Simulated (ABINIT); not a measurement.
SnS2 (Berndtite-2T), 3 atoms in the cell. Symmetry: P-3m1, No. 164, trigonal system. Conventional cell: a = 3.639 Å, b = 3.639 Å, c = 5.868 Å, α = 90.00°, β = 90.00°, γ = 120.00°. Around Sn (site symmetry -3m) lie 6 S at 2.56 Å. Around S (site symmetry 3m) lie 3 Sn at 2.56 Å. 

- Program: ABINIT 10.8.3 (patched build)
- Task: relaxation of cell and atoms
- Functional: PBEsol
- Potentials or basis: PseudoDojo NC SR PBEsol v0.4.1 standard
- Cutoff: 871 eV
- k mesh: 6 × 6 × 4
- Occupations: fermi-dirac, width 0.05 eV
- Spin: no spin polarisation
- Cell freedom (optcell): 2
- Optimiser (ionmov): 22
- Cutoff smearing ecutsm (Ha): 0.5
- Force stop (Ha/bohr): 2e-05

Potentials or basis: PseudoDojo NC SR PBEsol v0.4.1 standard.

Command:

```console
$ abinit run.abi > log 2>&1
```

Hardware: 1 thread of Arm Neoverse V1 (shared host).

**Question.** Estimate the wall time of this run.

**Answer.** Run time: 11 min on 1 thread of Arm Neoverse V1, with other jobs on the host, peak memory 0.12 GiB. Counts: scf iterations 104, k points 24, bands 17, plane waves 4984, ion steps 9.
